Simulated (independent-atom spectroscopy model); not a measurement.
Simulated ion backscattering from a thin film (Rutherford cross sections with L'Ecuyer screening, mean atomic weights, no energy loss or resonances); ideal resolution, and atoms about as light as the ion give no peak. Conditions: 1.5 MeV ⁴He ions, scattering angle 150°.

Q: Which composition gives this spectrum?

| energy (keV) | relative intensity |
| --- | --- |
| 859 | 11.4 |
| 878 | 13.2 |
| 1265 | 100.0 |

In this model the signal per atom, relative to the largest, is 0.114 for the peak at 859, 0.132 for the peak at 878, 1.00 for the peak at 1265.

A. SrAl₂Si₂
B. SrAlSi
C. Sr₃Al₂Si₂
D. Sr₂Al₂Si

A: B. Assignments: 859 Al, 878 Si, 1265 Sr. Intensity over signal per atom gives Al 11.4/0.114 ≈ 100, Si 13.2/0.132 ≈ 100, Sr 100.0/1.00 ≈ 100, in the ratio 1 : 1 : 1.
